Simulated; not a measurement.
Crystal: TiNi.

```
Ni Ti
1.0
     2.98807    0.00000    0.00000
     0.00000    2.98807    0.00000
     0.00000    0.00000    2.98807
Ni Ti
1 1
Cartesian
  0.0000 0.0000 0.0000
  1.4940 1.4940 1.4940
```

The cell comes from a database or a generator and needn't be the stable form of this composition.

```yaml
Program: an electronic-structure code
Task: relaxation of cell and atoms
Functional: LDA
Potentials_or_basis: built-in PAW
Cutoff: "420 eV (not typed: the program's choice for these potentials)"
k_mesh: 9 × 9 × 9
Occupations: methfessel-paxton, width 0.2 eV
Spin: collinear spin, ferromagnetic start
Starting_moments: "[1.0, 1.0] μB"
Hubbard_terms: Ni d U = 2 eV, Ti d U = 6 eV
```

At the start: volume 13.34 Å³/atom.

Question: Where does the relaxation end?

Answer: It ends after 24 steps and the volume is 15.23 Å³/atom (+14.2 %); space group P2/m (No. 10, to 0.05 Å); moment 1.88 μB per cell.

The path:
```
step  energy change (eV)  largest force (eV/Å)  volume (Å³)
   1              0.0000                0.0000        26.68
   2             -0.1390                0.0000        29.04
   3             -0.1566                0.0000        30.25
   4             -0.1566                0.0000        30.33
   5             -0.1601                0.0000        30.33
   6             -0.1602                0.0000        30.42
   7             -0.1602                0.0000        30.42
   8             -0.2687                0.0000        30.42
   9             -0.2816                0.0000        30.34
  10             -0.2865                0.0000        30.51
  11             -0.2867                0.0000        30.41
  12             -0.2867                0.0000        30.47
  13             -0.2882                0.0000        30.47
  14             -0.2933                0.0000        30.46
  15             -0.3085                0.0000        30.42
  16             -0.3141                0.0000        30.37
  17             -0.3197                0.0000        30.45
  18             -0.3206                0.0000        30.46
  19             -0.3210                0.0000        30.43
  20             -0.3211                0.0000        30.44
  21             -0.3218                0.0000        30.44
  22             -0.3218                0.0000        30.46
  23             -0.3218                0.0000        30.46
  24             -0.3218                0.0000        30.46
```

Final structure:
```
CELL_PARAMETERS angstrom
3.23508 -0.00001 -0.00002
-0.00001 3.22887 0.15233
-0.00002 0.15233 2.92348
ATOMIC_POSITIONS crystal
Ni 0.00000 0.00000 0.00000
Ti 0.50000 0.50000 0.50000
```

Caveat: the magnetic or orbital state may not be the lowest; the plane-wave basis is chosen anew once the cell has moved, so the energies of steps on either side of that aren't comparable; the PAW data sets come from PBE, with cores solved anew for the run's functional, which leaves a small shift of forces and pressure; the U is typed as a test and isn't derived for this compound.

Timing: the LDA+U cell relaxation behind this (2 atoms in its input) took 7.8 min on 2 threads of Intel Xeon 6975P-C (Granite Rapids), with a peak memory of 1.6 GiB. Launch command: `dft run input.yaml --threads 2 --pin off --max-ram 5632MiB --backend cpu --events-out ev --progress --plain --runs-dir out`. The host was shared with other jobs. The program was a development build.
